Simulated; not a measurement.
**Germanium, diamond under PBE: ground state and equation of state**

Aim: take germanium in the diamond structure, relax it, solve it on a dense k-mesh, switch on spin-orbit coupling, then scale the cell to 7 volumes from 88 to 112 % of the relaxed one and try a fit of the equation of state. The k-meshes are 5×5×5 for the relaxation; 9×9×9 for the dense run; 7×7×7 for spin-orbit coupling; 9×9×9 for the volumes. The starting cell is the deposited one, from the Crystallography Open Database.

Computed with an electronic-structure code (DFT PBE, plane waves (420 eV) with PAW, scalar-relativistic, unless a step says otherwise).

## Step 1: The system as given

The structure is cubic, space group Fd-3m (No. 227). Conventional cell: a = 5.657 Å, b = 5.657 Å, c = 5.657 Å, α = 90.00°, β = 90.00°, γ = 90.00°. Ge (site symmetry -43m) is surrounded by 4 Ge at 2.45 Å.

Structure file:

```
CELL_PARAMETERS angstrom
0.00000 2.82868 2.82868
2.82868 0.00000 2.82868
2.82868 2.82868 0.00000
ATOMIC_POSITIONS crystal
Ge 0.50000 0.50000 0.50000
Ge 0.75000 0.75000 0.75000
```

## Step 2: Relaxing cell and atoms

Contents of input.yaml:

```yaml
crystal:
  lattice:
    - [0.0, 2.82868, 2.82868]
    - [2.82868, 0.0, 2.82868]
    - [2.82868, 2.82868, 0.0]
  atoms:
    - { symbol: Ge, position: [0.5, 0.5, 0.5] }
    - { symbol: Ge, position: [0.75, 0.75, 0.75] }
hamiltonian:
  xc: pbe
  pseudopotentials:
    kind: paw
    paw:
      Ge: "pseudopotentials/Ge.paw"
basis:
  ecutwfc: 420
  fft_grid_basis: typed
kpoints:
  mp_grid: { grid: [5, 5, 5], shift: [0, 0, 0] }
magnetization:
  spin_polarized: false
scf:
  occupations: { method: fermi_dirac, width: 0.05 }
relax:
  max_steps: 60
  f_tol: 0.01
  cell: {}
```

The runs that follow: Dense single point; Spin-orbit coupling switched on; At 88 % of the relaxed volume; At 92 % of the relaxed volume; At 96 % of the relaxed volume; At 100 % of the relaxed volume; At 104 % of the relaxed volume; At 108 % of the relaxed volume; At 112 % of the relaxed volume.

**Question.** What will these runs give? Wanted: space group; conventional cell; volume; shortest distance; gap on the mesh; V₀, B₀, B₀′.

As calculated:

| quantity | value |
| --- | --- |
| space group (spins left aside) | Fd-3m (No. 227) |
| conventional cell | a = 5.772 Å |
| volume | 24.037 Å³/atom |
| shortest distance | 2.499 Å |
| against the deposited volume | +6.2 % (22.633 Å³/atom) |
| gap on the mesh | none (levels filled in part) |
| V₀, B₀, B₀′ | 23.898 Å³/atom, 59 GPa, 4.9 |

Against experiment, PBE misses the volume by +6.2 %. No gap shows: it is a metal or semimetal at this level. The total energy of the spin-orbit run (on a coarser mesh) lies -93 meV/atom from the scalar one; mesh and treatment of the core enter this figure, so it is no spin-orbit energy. B₀ comes out at 59 GPa.

**Sources of the measured values.**

The values are for bulk germanium in the cubic diamond structure (Fd-3m); all but the Raman line are taken from reference works and serve as general guides rather than fine tests. The room-temperature lattice constant is 0.5658 nm [5] and the density at 298 K is 5.3234 g/cm³ [6]; the two agree to within 0.1%. At room temperature the linear thermal expansion coefficient is 5.8 × 10⁻⁶ /K and the specific heat is 0.31 J/(g K) [7]. The room-temperature elastic constants are C11 = 1.289, C12 = 0.483 and C44 = 0.671, in units of 10¹² dyn/cm² [3]. Coherent inelastic neutron scattering at room temperature puts the zone-centre optical phonon at 9.02 ± 0.02 THz [1]. Micro-Raman scattering with 488 nm excitation gives 301 cm⁻¹ for the same mode in a bulk reference sample [8], which agrees within the neutron uncertainty. At X the neutron frequencies are 2.38 ± 0.02 THz (TA), 7.14 ± 0.02 THz (the degenerate LA/LO mode) and 8.17 ± 0.03 THz (TO) [1]. At L they are 1.87 ± 0.02 THz (TA), 6.63 ± 0.04 THz (LA), 7.27 ± 0.02 THz (the optical mode of L1 symmetry) and 8.55 ± 0.03 THz (TO) [1].

The fundamental gap is indirect, from Γ8 to L6, and magnetotransmission at 1.5 K gives 0.744 ± 0.001 eV [4]. The 1S indirect exciton, measured at 2.1 and 5.1 K, lies at 0.74046 ± 0.00003 eV [4], lower by the exciton binding energy of roughly 4 meV, so it is not itself the band gap. The direct gap at Γ, from magnetoabsorption, is 0.898 ± 0.001 eV at 1.5 K and 0.805 ± 0.001 eV at 293 K [4], a fall of 0.093 eV on warming. Electroreflectance at 10 K gives a valence-band spin-orbit splitting of 0.297 eV [4]. A static calculation without spin-orbit coupling misses the rise of the valence-band top by a third of this splitting, about 0.1 eV, as well as the zero-point lowering of the gaps, and both omissions make its gaps larger. The pressure coefficients are 5 × 10⁻⁶ eV cm²/kgf for the indirect gap and 12 × 10⁻⁶ eV cm²/kgf for the direct gap [9], or about 0.05 and 0.12 eV/GPa. The static dielectric constant at room temperature is 16.0 [7].

Cyclotron and magnetophonon resonance over 30–100 K give electron masses at the L minimum of 0.0807 ± 0.0008 m0 (transverse) and 1.57 ± 0.03 m0 (longitudinal) [2]. At 30 K the electron mass at Γ is 0.0380 ± 0.0005 m0 from piezomagnetoreflectance, and the split-off hole mass is 0.095 ± 0.007 m0 from piezomagnetoabsorption [2]. Cyclotron resonance at 4 K, with the field along [100], [110] and [111] in turn, gives heavy-hole masses of 0.284 ± 0.001, 0.352 ± 0.004 and 0.376 ± 0.001 m0, and light-hole masses of 0.0438 ± 0.0003, 0.0430 ± 0.0003 and 0.0426 ± 0.0002 m0 [2]. These hole masses describe orbits around the field direction, not the band curvature along it.

Sources

[1] a printed reference work, on heat capacities and phonon frequencies of group IV semiconductors
[2] a printed reference work, on effective masses and transport in group IV semiconductors
[3] a printed reference work, on silicon and semiconductor properties for mechanical sensors
[4] a printed reference work, on band gaps and excitons of Group IV semiconductors
[5] a printed reference work, on introduction to compound semiconductors and their properties
[6] a printed reference work, on unit conversions and silicon and germanium properties
[7] a printed reference work, on semiconductor property tables for germanium, silicon, gallium arsenide
[8] "Defect-free high Sn-content GeSn on insulator grown by rapid melting growth" (2016, doi:10.1038/srep38386)
[9] a printed reference work, on pressure dependence of semiconductor energy gaps

Time and hardware: 10 timed runs behind this (inputs of 2 atoms) took 1.4 to 4.2 s of wall time each (median 2.6 s), on one thread (processor not recorded). Among them: PBE equation of state (7 runs), 2.1 to 2.8 s each; PBE relaxation, 4.2 s. This isn't a like-for-like benchmark. The program was a development build.
